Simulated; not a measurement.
## KF (Carobbiite): the effect of functional

KF (Carobbiite):

```
CELL_PARAMETERS angstrom
0.00000 2.72425 2.72425
2.72425 0.00000 2.72425
2.72425 2.72425 0.00000
ATOMIC_POSITIONS crystal
K 0.00000 0.00000 0.00000
F 0.50000 0.50000 0.50000
```

The cell isn't the ideal one: volume scaled by 1.06.

Alike in all runs:

| Property | Result |
| --- | --- |
| Program | unnamed code |
| Task | single point |
| Potentials or basis | all-electron LAPW, scalar-relativistic |
| Basis error allowed | 0.001 eV/atom |
| k mesh | 9 × 9 × 9 |
| Occupations | fermi-dirac, width 0.05 eV |
| Spin | no spin polarisation |

```tsv
functional	cutoff	gap on the mesh (eV)	pressure (GPa)
LDA	195 eV (chosen from the basis error)	?	?
PBEsol	196 eV (chosen from the basis error)	5.76	-2.2
r2SCAN	196 eV (chosen from the basis error)	6.53	-2.2
```

**Question.** What does the run with functional LDA give?

**Answer.** gap on the mesh 5.52 eV; pressure -4.7 GPa.

Caveats: an odd mesh through Γ misses points on the zone boundary, where band edges often lie.

Runs at the PBE level aren't shown here.

Wall times with 2 atoms in the input: LDA single point, 4.2 s; PBEsol single point, 5.7 s; r2SCAN single point, 10 s. They ran on one thread of AMD EPYC 7R43 (Zen 3). The times give a sense of scale, and aren't a controlled comparison. The hosts were shared, and the program was a development build.
